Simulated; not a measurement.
HfPt: reading a single point

```
Hf Pt
1.0
     3.25283    0.00000    0.00000
     0.00000    3.25283    0.00000
     0.00000    0.00000    3.25283
Hf Pt
1 1
Cartesian
  0.0000 0.0000 0.0000
  1.6264 1.6264 1.6264
```

Level: PBE, no spin polarisation; 420 eV; 10×10×10 Γ-centred mesh; fermi-dirac occupations (width 0.1 eV); the program, fixed geometry.

- Charges: Bader charges in e: Hf +1.64, Pt -1.64. In the mean Hf gives up most and Pt takes most.
- Formation energy: -0.89 eV an atom against the elements' usual phases (free molecules for gases, crystals otherwise, with no correction for O₂ or N₂), so it is bound against them; other compounds may still compete. Relaxing would lower it.
- Contacts: Hf–Pt at 2.82 Å: least valence density 0.32 e/Å³ and ELF 0.24 there. Hf–Hf at 3.25 Å: least valence density 0.17 e/Å³ and ELF 0.20 there. Pt–Pt at 3.25 Å: least valence density 0.23 e/Å³ and ELF 0.26 there. These are pseudo-fields; inside the PAW spheres they differ from the all-electron ones.
- Stress: The pressure is 15.6 GPa (compression positive), so with the atoms held at these fractions the cell would first expand.
- Electronic structure: It is a metal, with about 1.5 states/eV a cell as the mean within 0.25 eV of the Fermi level, mostly Hf d (62 %) and Pt d (23 %).

Origin: a database entry at a rescaled volume. Caveats: atoms or cell far from equilibrium.

Time and hardware: the run behind this (2 atoms in its input) took 15 s of wall time on one thread (processor not recorded). The program was a development build.
